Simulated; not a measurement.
Runs of the program on Pt12CSO. The cell holds a slab with vacuum, 15 atoms: a = 5.538 Å, b = 5.538 Å, c = 25.370 Å, α = 90.00°, β = 90.00°, γ = 120.00°.

```tsv
potentials or basis	cutoff (eV)	gap on the mesh (eV)	largest force (eV/Å)	work function (eV)
built-in PAW	420	none	5.50	6.67
JTH PAW	1380	none	5.42	6.68
SPMS NC	1034	none	(a)	6.68
built-in PAW earlier set	930	none	5.50	6.67
built-in PAW earlier set	900	none	5.52	6.67
```

Alike in all rows: task band structure; level PBE; no spin polarisation; cell COS (upright) over a top site of the (1 1 1) slab of Pt, cut from the database cell, not relaxed; k mesh 6 × 6 × 1; smearing fermi-dirac 0.05 eV.

Estimate the missing entries.

(a) 5.63.

A k mesh can miss the band edges, and the runs leave out spin-orbit coupling on Pt.

A gap of «none» marks a metal or a gap under the smearing width.

Not every run made on this cell is shown here.

Cost: 5 timed runs behind this (PBE band structure; inputs of 15 atoms) took 3.8 to 8.1 min of wall time each (median 6.6 min), on 4 threads of Arm Neoverse V2. The hosts were shared, so the times are rough. The program was a development build.
